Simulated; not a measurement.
Cu$_{3}$Sn: dependence on the spin–orbit coupling

Method: DFT PBE, plane waves, PAW. The atoms stay where they are, in a cell that isn't relaxed at these levels; pressure is positive in compression. “Off” is scalar-relativistic.

```cif
data_structure
_symmetry_space_group_name_H-M 'P 1'
_symmetry_Int_Tables_number 1
_cell_length_a 4.3200
_cell_length_b 5.4900
_cell_length_c 4.7400
_cell_angle_alpha 90.000
_cell_angle_beta 90.000
_cell_angle_gamma 90.000
_cell_volume 112.42
loop_
_atom_site_label
_atom_site_type_symbol
_atom_site_fract_x
_atom_site_fract_y
_atom_site_fract_z
_atom_site_occupancy
Cu1 Cu 0.50000 0.00000 0.33300 1
Cu2 Cu 0.00000 0.50000 0.66700 1
Cu3 Cu 0.00000 0.25000 0.16700 1
Cu4 Cu 0.00000 0.75000 0.16700 1
Cu5 Cu 0.50000 0.75000 0.83300 1
Cu6 Cu 0.50000 0.25000 0.83300 1
Sn1 Sn 0.00000 0.00000 0.66700 1
Sn2 Sn 0.50000 0.50000 0.33300 1
```

```json
{
  "plane-wave cutoff": "420 eV",
  "Γ-centred k-mesh": "8×8×8",
  "occupation rule": "Gaussian smearing, 0.1 eV"
}
```

```csv
spin–orbit coupling,gap on mesh (eV),P (GPa),largest force (eV/Å)
off,metal,4.6,0.536
```

Task: What do the runs give for on?

Result: They give:

```csv
spin–orbit coupling,gap on mesh (eV),P (GPa),largest force (eV/Å)
on,metal,4.5,0.534
```

Wall-clock times with 8 atoms in the input: PBE single point, 1.7 min on 2 threads of Arm Neoverse N1; PBE single point with spin-orbit coupling, 11 min on 2 threads of Intel Xeon at 2.5 GHz (Skylake/Cascade Lake). Each time covers all that its run computed. The hosts were shared, so the times are rough. The program was a development build.
